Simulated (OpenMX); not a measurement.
# InP in OpenMX: the effect of dispersion

InP:

```
In P
1.0
     4.16811    0.00000    0.00000
    -2.08406    3.60969    0.00000
     0.00000    0.00000    6.83999
In P
2 2
Direct
  0.33333 0.66667 0.00020
  0.66667 0.33333 0.50020
  0.33333 0.66667 0.37480
  0.66667 0.33333 0.87480
```

Measurements of this composition are mostly on another form, of space group No. 216.

Alike in all runs:

| Quantity | Value |
| --- | --- |
| Program | OpenMX 3.8.5 |
| Task | single point |
| Functional | PBE |
| Potentials or basis | OpenMX 2013 PBE set, In7.0-s3p2d2, P7.0-s2p2d1f1, grid cutoff 500 Ry |
| k mesh | 5 × 5 × 3 |
| Occupations | fermi-dirac, width 0.05 eV |
| Spin | no spin polarisation |

| dispersion | pressure (GPa) |
| --- | --- |
| none | 3.2 |
| D3 | ? |
| D3(BJ) | 1.1 |
| D4 | 1.0 |

Q: What does the run with dispersion D3 give?

A: Pressure 1.9 GPa.

Caveats: the basis of atomic orbitals isn't converged, which shifts pressures, moduli and gaps.

Wall-clock times with 4 atoms in the input: PBE+D3 single point, 1.8 min; PBE+D3(BJ) single point, 1.9 min; PBE single point, 1.9 min; PBE+D4 single point, 2 min. They ran on one thread of Arm Neoverse V2. This isn't a like-for-like benchmark. The hosts were shared with other jobs.
